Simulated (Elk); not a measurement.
# TiTe (P6_3/mmc) in Elk: bands dos with TB-mBJ

Aim: the bands dos of TiTe with TB-mBJ.

Program: Elk 11.2.3 (patched build). These are calculated values, not measurements. Logs are shortened: lines on timing, memory, paths and dates and some standing lists are left out, and cuts for length are marked.

### Step 1. Starting point

Symmetry: P6_3/mmc, No. 194, hexagonal system. The conventional cell has a = 3.842 Å, b = 3.842 Å, c = 6.403 Å, α = 90.00°, β = 90.00°, γ = 120.00°. Te (site symmetry -6m2) has 6 Ti at 2.74 Å as nearest neighbours. Ti (site symmetry -3m) is surrounded by 6 Te at 2.74 Å.

### Step 2. Bands dos, TB-mBJ

File elk.in:

```
tasks
  0
  21
  10

xctype
  100 208 12

rgkmax
  8.0

gmaxvr
  14.0

lmaxapw
  10

lmaxo
  10

nrmtscf
  1.5

nempty
  8

epsengy
  1e-05

maxscl
  120

stype
  3

swidth
  0.001837466

mixtype
  1

beta0
  0.15

metagga
  .true.

wplot
  200 100 1
  -0.6 0.5

plot1d
  8 80
  0.0 0.0 0.0
  0.5 0.0 0.0
  0.3333333333 0.3333333333 0.0
  0.0 0.0 0.0
  0.0 0.0 0.5
  0.5 0.0 0.5
  0.3333333333 0.3333333333 0.5
  0.0 0.0 0.5

sppath
  './'

avec
  7.26032777081 0.00000000000 0.00000000000
  -3.63016388541 6.28762828925 0.00000000000
  0.00000000000 0.00000000000 12.09991637598

atoms
  2
  'Te.in'
  2
  0.6666666667 0.3333333333 0.7500000000   0.000 0.000 0.000
  0.3333333333 0.6666666667 0.2500000000   0.000 0.000 0.000
  'Ti.in'
  2
  0.0000000000 0.0000000000 0.5000000000   0.000 0.000 0.000
  0.0000000000 0.0000000000 0.0000000000   0.000 0.000 0.000

ngridk
  8 8 4
```

File Te.in:

```
 'Te'                                       : spsymb
 'tellurium'                                : spname
  -52.0000                                  : spzn
   232600.5708                              : spmass
  0.277350E-06    2.5700    40.9670    600    : rminsp, rmt, rmaxsp, nrmt
  17                                        : nstsp
   1   0   1   2.00000  T                   : nsp, lsp, ksp, occsp, spcore
   2   0   1   2.00000  T
   2   1   1   2.00000  T
   2   1   2   4.00000  T
   3   0   1   2.00000  T
   3   1   1   2.00000  T
   3   1   2   4.00000  T
   3   2   2   4.00000  T
   3   2   3   6.00000  T
   4   0   1   2.00000  T
   4   1   1   2.00000  T
   4   1   2   4.00000  T
   4   2   2   4.00000  F
   4   2   3   6.00000  F
   5   0   1   2.00000  F
   5   1   1   2.00000  F
   5   1   2   2.00000  F
   1                                        : apword
    0.1500   0  F                           : apwe0, apwdm, apwve
   0                                        : nlx
   5                                        : nlorb
   0   2                                    : lorbl, lorbord
    0.1500   0  F                           : lorbe0, lorbdm, lorbve
    0.1500   1  F
   1   2                                    : lorbl, lorbord
    0.1500   0  F                           : lorbe0, lorbdm, lorbve
    0.1500   1  F
   2   2                                    : lorbl, lorbord
    0.1500   0  F                           : lorbe0, lorbdm, lorbve
    0.1500   1  F
   2   2                                    : lorbl, lorbord
    0.1500   0  F                           : lorbe0, lorbdm, lorbve
   -1.5022   0  T
   0   2                                    : lorbl, lorbord
    0.1500   0  F                           : lorbe0, lorbdm, lorbve
   -0.5594   0  T
```

File Ti.in:

```
 'Ti'                                       : spsymb
 'titanium'                                 : spname
  -22.0000                                  : spzn
   87256.20317                              : spmass
  0.426401E-06    2.3700    49.1981    500    : rminsp, rmt, rmaxsp, nrmt
   9                                        : nstsp
   1   0   1   2.00000  T                   : nsp, lsp, ksp, occsp, spcore
   2   0   1   2.00000  T
   2   1   1   2.00000  T
   2   1   2   4.00000  T
   3   0   1   2.00000  F
   3   1   1   2.00000  F
   3   1   2   4.00000  F
   3   2   2   2.00000  F
   4   0   1   2.00000  F
   1                                        : apword
    0.1500   0  F                           : apwe0, apwdm, apwve
   0                                        : nlx
   5                                        : nlorb
   0   2                                    : lorbl, lorbord
    0.1500   0  F                           : lorbe0, lorbdm, lorbve
    0.1500   1  F
   1   2                                    : lorbl, lorbord
    0.1500   0  F                           : lorbe0, lorbdm, lorbve
    0.1500   1  F
   2   2                                    : lorbl, lorbord
    0.1500   0  F                           : lorbe0, lorbdm, lorbve
    0.1500   1  F
   0   2                                    : lorbl, lorbord
    0.1500   0  F                           : lorbe0, lorbdm, lorbve
   -2.2872   0  T
   1   2                                    : lorbl, lorbord
    0.1500   0  F                           : lorbe0, lorbdm, lorbve
   -1.4164   0  T
```

Potentials or basis: APW+lo.

On the command line:

```bash
$ OMP_NUM_THREADS=4 elk
```

INFO.OUT:

```text
┌─────────────────────────┐
│ Elk code version 11.2.3 │
└─────────────────────────┘

All units are atomic (Hartree, Bohr, etc.)

┌─────────────────────────────────────────────────┐
│ Ground-state run starting from atomic densities │
└─────────────────────────────────────────────────┘

Lattice vectors :
   7.260327771       0.000000000       0.000000000
  -3.630163885       6.287628289       0.000000000
   0.000000000       0.000000000       12.09991638

Reciprocal lattice vectors :
  0.8654134504      0.4996466886      -0.000000000
   0.000000000      0.9992933771       0.000000000
   0.000000000      -0.000000000      0.5192751017

Unit cell volume      :    552.3641141
Brillouin zone volume :   0.4490701099

Muffin-tin inner radius fraction :   0.1000000000E-01

Nuclei treated as point charges

Species : 1 (Te)
 parameters loaded from : Te.in
 name : tellurium
 nuclear charge    :   -52.00000000
 electronic charge :    52.00000000
 atomic mass :    232600.5708
 muffin-tin radius :    2.570000000
 number of radial points in muffin-tin :   1797
 inner part over the whole radius :   0.9936226396E-02
 number on inner part of muffin-tin    :   1186
 approximate nuclear radius :   0.8944870508E-04
 number of mesh points to nuclear radius :    437
 atomic positions (lattice), magnetic fields (Cartesian) :
  1 :   0.16666667  0.33333333  0.25000000    0.00000000  0.00000000  0.00000000
  2 :  -0.16666667 -0.33333333 -0.25000000    0.00000000  0.00000000  0.00000000

Species : 2 (Ti)
 parameters loaded from : Ti.in
 name : titanium
 nuclear charge    :   -22.00000000
 electronic charge :    22.00000000
 atomic mass :    87256.20317
 muffin-tin radius :    2.370000000
 number of radial points in muffin-tin :   1497
 inner part over the whole radius :   0.9936217723E-02
 number on inner part of muffin-tin    :    985
 approximate nuclear radius :   0.6805665174E-04
 number of mesh points to nuclear radius :    336
 atomic positions (lattice), magnetic fields (Cartesian) :
  1 :   0.50000000  0.00000000  0.00000000    0.00000000  0.00000000  0.00000000
  2 :   0.50000000  0.00000000  0.50000000    0.00000000  0.00000000  0.00000000

Total number of atoms per unit cell :    4
Total muffin-tin volume :    253.7288122
 ratio of muffin-tin to unit cell volume :   0.4593506452

Spin treatment :
 spin-unpolarised

Number of Bravais lattice symmetries :   24
Number of crystal symmetries         :   24
Crystal has inversion symmetry
Real symmetric eigensolver will be used

k-point grid :      8     8     4
k-point offset :    0.000000000       0.000000000       0.000000000
k-point set is reduced with full crystal symmetry group
Total number of k-points :       30

Muffin-tin radius times maximum |G+k| :    8.000000000
 using average radius
Maximum |G+k| for APW functions       :    3.238866397
Maximum (1/2)|G+k|²                   :    5.245127768
Maximum |G| for potential and density :    16.00000000
Constant for pseudocharge density :   10
 order of it for each species :   17  17
 order of it for pair densities of each species (exact exchange by exxq0 0: 21) :   14  12
Radial integration step length :    1

G-vector grid sizes :     40    40    63
Number of G-vectors :    38239

Maximum angular momentum used for
 APW functions            :   10
 outer part of muffin-tin :   10
 inner part of muffin-tin :    2

Total nuclear charge    :   -148.0000000
Total core charge       :    92.00000000
Total valence charge    :    56.00000000
Total excess charge     :    0.000000000
Total electronic charge :    148.0000000

Effective Wigner radius, rₛ :   0.9622583986

Number of empty states         :     32
Total number of valence states :     61
Total number of core states    :     92

Third-order local-orbitals added for an l without core states : T
Total number of local-orbitals :     66

Using Libxc version 7.0.0
Exchange-correlation functional :    100   208    12
 mgga_x_tb09; lda_c_pw
 gradient requirement :    6
 meta-GGA
 potential-only functional

Smearing type :    3
 Fermi-Dirac
Smearing width :   0.1837466000E-02
Effective electronic temperature (K) :    580.2258717

Mixing type :    1
 Adaptive linear mixing

Kohn-Sham potential initialised from atomic data

┌──────────────────────────────┐
│ Self-consistent loop started │
└──────────────────────────────┘

┌─────────────────┐
│ Loop number : 1 │
└─────────────────┘

Energies :
 Fermi                       :    -0.55224946419122
 sum of occupied eigenvalues :     -9727.8066658147
 electron kinetic            :      16369.695542193
 core electron kinetic       :      15785.862699143
 Coulomb                     :     -31432.061443059
 Coulomb potential           :     -24903.302986725
 nuclear-nuclear             :     -1652.8945370225
 electron-nuclear            :     -34691.268387575
 Madelung                    :     -18980.409949696
 xc potential                :     -1194.1992212824
 exchange                    :      0.0000000000000
 correlation                 :      0.0000000000000
 electron entropic           :    -0.10367562761800E-01
 total energy                :     -15062.376268429

Density of states at Fermi energy :    1007.072061
 (states/Hartree/unit cell)

Estimated indirect band gap :   0.1755343964E-05
 from k-point 3 to k-point 9
Estimated direct band gap   :   0.3324205195E-03
 at k-point 9

Charges :
 core                        :    92.00000000
 valence                     :    56.00000000
 interstitial                :    1.142054924
 muffin-tins (core leakage)
  species : 1 (Te)
   atom 1                    :    47.96832584     (  0.1338023621E-03)
   atom 2                    :    47.96832584     (  0.1338023621E-03)
  species : 2 (Ti)
   atom 1                    :    25.46064670     ( -0.2396011745E-07)
   atom 2                    :    25.46064670     ( -0.2396011745E-07)
 total in muffin-tins        :    146.8579451
 total calculated charge     :    147.9997373
 total charge                :    148.0000000
 error                       :   0.2626836195E-03

Tran-Blaha '09 constant c :    1.570653534

┌─────────────────┐
│ Loop number : 2 │
└─────────────────┘

Energies :
 Fermi                       :     0.21830631752288
 sum of occupied eigenvalues :     -9491.7830883575
 electron kinetic            :      16166.395431035
 core electron kinetic       :      15677.589308489
 Coulomb                     :     -31201.757395412
 Coulomb potential           :     -24855.090289280
 nuclear-nuclear             :     -1652.8945370225
 electron-nuclear            :     -34274.792812994
 Madelung                    :     -18774.212250772
 xc potential                :     -803.08823011302
 exchange                    :      0.0000000000000
 correlation                 :      0.0000000000000
 electron entropic           :    -0.68180244837510E-03
 total energy                :     -15035.362646179

Density of states at Fermi energy :    62.31635871
 (states/Hartree/unit cell)

Estimated indirect band gap :   0.5809529410E-03
 from k-point 8 to k-point 15
Estimated direct band gap   :   0.9724648931E-02
 at k-point 1

Charges :
 core                        :    92.00000000
 valence                     :    56.00000000
 interstitial                :    5.972691671
 muffin-tins (core leakage)
  species : 1 (Te)
   atom 1                    :    52.52668501     (  0.2296909439E-03)
   atom 2                    :    52.52668501     (  0.2296909439E-03)
  species : 2 (Ti)
   atom 1                    :    18.48696915     ( -0.2351528750E-07)
   atom 2                    :    18.48696915     ( -0.2351528750E-07)
 total in muffin-tins        :    142.0273083
 total calculated charge     :    147.9995468
 total charge                :    148.0000000
 error                       :   0.4532189194E-03

Tran-Blaha '09 constant c :    1.217148791

RMS change in Kohn-Sham potential (target) :    275.4687934     (   1000000.000    )
Absolute change in total energy (target)   :    27.01362225     (  0.1000000000E-05)

[... 23 loops left out; their totals and residuals stand in TOTENERGY.OUT and RMSDVS.OUT ...]

┌──────────────────┐
│ Loop number : 26 │
└──────────────────┘

Energies :
 Fermi                       :     0.36134372586605
 sum of occupied eigenvalues :     -9260.2230363495
 electron kinetic            :      16110.623801634
 core electron kinetic       :      15642.532638798
 Coulomb                     :     -30974.831787609
 Coulomb potential           :     -24778.580654041
 nuclear-nuclear             :     -1652.8945370225
 electron-nuclear            :     -33901.768036854
 Madelung                    :     -18585.541460588
 xc potential                :     -592.26618394288
 exchange                    :      0.0000000000000
 correlation                 :      0.0000000000000
 electron entropic           :    -0.13574581459109E-02
 total energy                :     -14864.209343433

Density of states at Fermi energy :    121.5249320
 (states/Hartree/unit cell)

Estimated indirect band gap :   0.1286867000E-02
 from k-point 13 to k-point 16
Estimated direct band gap   :   0.8961659453E-02
 at k-point 2

Charges :
 core                        :    92.00000000
 valence                     :    56.00000000
 interstitial                :    6.861197830
 muffin-tins (core leakage)
  species : 1 (Te)
   atom 1                    :    50.19030940     (  0.4652242129E-03)
   atom 2                    :    50.19030940     (  0.4652242129E-03)
  species : 2 (Ti)
   atom 1                    :    20.37909169     ( -0.2336840232E-07)
   atom 2                    :    20.37909169     ( -0.2336840232E-07)
 total in muffin-tins        :    141.1388022
 total calculated charge     :    147.9990773
 total charge                :    148.0000000
 error                       :   0.9227130100E-03

Tran-Blaha '09 constant c :    1.172028695

RMS change in Kohn-Sham potential (target) :   0.1756440933E-02 (   1000000.000    )
Absolute change in total energy (target)   :   0.1711086952E-06 (  0.1000000000E-05)

Convergence targets achieved

┌──────────────────┐
│ Loop number : 27 │
└──────────────────┘

Energies :
 Fermi                       :     0.36134370596202
 sum of occupied eigenvalues :     -9260.2230389045
 electron kinetic            :      16110.623800036
 core electron kinetic       :      15642.532636196
 Coulomb                     :     -30974.831786603
 Coulomb potential           :     -24778.580653178
 nuclear-nuclear             :     -1652.8945370225
 electron-nuclear            :     -33901.768035962
 Madelung                    :     -18585.541460014
 xc potential                :     -592.26618576232
 exchange                    :      0.0000000000000
 correlation                 :      0.0000000000000
 electron entropic           :    -0.13574580766041E-02
 total energy                :     -14864.209344025

Density of states at Fermi energy :    121.5249243
 (states/Hartree/unit cell)

Estimated indirect band gap :   0.1286860321E-02
 from k-point 13 to k-point 16
Estimated direct band gap   :   0.8961658626E-02
 at k-point 2

Charges :
 core                        :    92.00000000
 valence                     :    56.00000000
 interstitial                :    6.861197638
 muffin-tins (core leakage)
  species : 1 (Te)
   atom 1                    :    50.19030937     (  0.4652242120E-03)
   atom 2                    :    50.19030937     (  0.4652242120E-03)
  species : 2 (Ti)
   atom 1                    :    20.37909181     ( -0.2336804350E-07)
   atom 2                    :    20.37909181     ( -0.2336804350E-07)
 total in muffin-tins        :    141.1388024
 total calculated charge     :    147.9990773
 total charge                :    148.0000000
 error                       :   0.9227130053E-03

Tran-Blaha '09 constant c :    1.172028702

┌──────────────────────────────┐
│ Self-consistent loop stopped │
└──────────────────────────────┘

Warning : core states of species 1 leak from the muffin-tin :   0.4652242120E-03

Wrote STATE.OUT
```

Run time: 8.5 min. Hardware: 4 threads of Arm Neoverse V2, shared host; peak memory 0.87 GiB.

What came out:

| Item | Value |
| --- | --- |
| Band gap along the path | none (metal or under the smearing width) |
| Density of states at the Fermi level | 4.47 states/eV per cell |

Levels at the corners of the path, in eV from the Fermi level:
```csv
point,band 25,band 26,band 27,band 28,band 29,band 30,band 31,band 32
Γ,-1.23,-1.01,-1.01,-0.58,-0.58,-0.41,-0.41,0.85
M,-3.91,-3.11,-1.80,-0.08,0.49,0.67,0.86,1.05
K,-4.41,-4.04,-0.08,0.37,0.37,0.41,0.41,1.04
Γ,-1.23,-1.01,-1.01,-0.58,-0.58,-0.41,-0.41,0.85
A,-2.98,-2.98,-0.08,-0.08,-0.08,-0.08,0.32,0.32
L,-3.55,-3.55,-0.86,-0.86,0.81,0.81,1.08,1.08
H,-3.87,-3.87,-0.27,-0.27,0.51,0.51,1.20,1.20
A,-2.98,-2.98,-0.08,-0.08,-0.08,-0.08,0.32,0.32
```

States per cell in windows of 1 eV (zero at the Fermi level; states under -8 eV left out):
| from (eV) | total | Ti3_d | Ti4_d | Te1_p | Te2_p | Te1_d | Te2_d |
| --- | --- | --- | --- | --- | --- | --- | --- |
| -8.0 | 0.00 | 0.00 | 0.00 | 0.00 | 0.00 | 0.00 | 0.00 |
| -7.0 | 1.85 | 0.05 | 0.05 | 0.36 | 0.36 | 0.00 | 0.00 |
| -6.0 | 1.79 | 0.06 | 0.06 | 0.36 | 0.36 | 0.00 | 0.00 |
| -5.0 | 3.34 | 0.20 | 0.21 | 0.72 | 0.72 | 0.01 | 0.01 |
| -4.0 | 4.35 | 0.41 | 0.41 | 0.96 | 0.96 | 0.02 | 0.02 |
| -3.0 | 0.61 | 0.07 | 0.07 | 0.13 | 0.13 | 0.00 | 0.00 |
| -2.0 | 0.81 | 0.23 | 0.22 | 0.03 | 0.03 | 0.02 | 0.02 |
| -1.0 | 3.49 | 1.14 | 1.14 | 0.04 | 0.04 | 0.08 | 0.08 |
| 0.0 | 5.77 | 2.17 | 2.19 | 0.10 | 0.10 | 0.06 | 0.06 |
| 1.0 | 5.15 | 1.97 | 1.95 | 0.13 | 0.13 | 0.05 | 0.05 |
| 2.0 | 4.27 | 1.37 | 1.37 | 0.23 | 0.23 | 0.06 | 0.06 |
| 3.0 | 0.77 | 0.19 | 0.19 | 0.06 | 0.06 | 0.02 | 0.02 |
| 4.0 | 1.86 | 0.15 | 0.16 | 0.06 | 0.06 | 0.11 | 0.11 |
| 5.0 | 2.07 | 0.17 | 0.17 | 0.07 | 0.07 | 0.13 | 0.13 |
| 6.0 | 3.37 | 0.32 | 0.32 | 0.13 | 0.13 | 0.24 | 0.24 |
| 7.0 | 3.03 | 0.19 | 0.19 | 0.14 | 0.14 | 0.24 | 0.24 |

Caveat: this is a model potential without an energy functional, so only levels have meaning; spin-orbit coupling is left out, which moves the levels of the heavy elements; some core charge leaks from the spheres.
